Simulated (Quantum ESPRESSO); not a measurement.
# HgS: equation of state with PBEsol

Crystal: HgS.

```
Hg S
1.0
     0.00000    2.92585    2.92585
     2.92585    0.00000    2.92585
     2.92585    2.92585    0.00000
Hg S
1 1
Cartesian
  0.0000 0.0000 0.0000
  4.3888 4.3888 4.3888
```

Measurements of this composition are mostly on another form, of space group No. 152.

| Quantity | Value |
| --- | --- |
| Program | Quantum ESPRESSO 7.5 |
| Task | equation of state |
| Functional | PBEsol |
| Potentials or basis | GBRV 1.5 PBEsol |
| Cutoff | 612 eV |
| Density cutoff | 4898 eV |
| k mesh | 8 × 8 × 8 |
| Occupations | fermi-dirac, width 0.05 eV |
| Spin | no spin polarisation |

The equilibrium volume is 25.47 Å³/atom. The bulk modulus is 60 GPa and the pressure derivative of the bulk modulus is 4.9.

Energy against volume, from the lowest point:
| volume (Å³/atom) | energy (meV/atom) |
| --- | --- |
| 23.544 | 31.89 |
| 24.045 | 16.71 |
| 24.546 | 6.71 |
| 25.047 | 1.31 |
| 25.548 | 0.00 |
| 26.049 | 2.33 |
| 26.550 | 7.90 |

All runs of the series together: 88 s on 2 threads of Arm Neoverse V1, on a shared host.

Spin-orbit coupling is left out, which matters for the levels of Hg. Zero-point motion and thermal expansion aren't in these numbers.
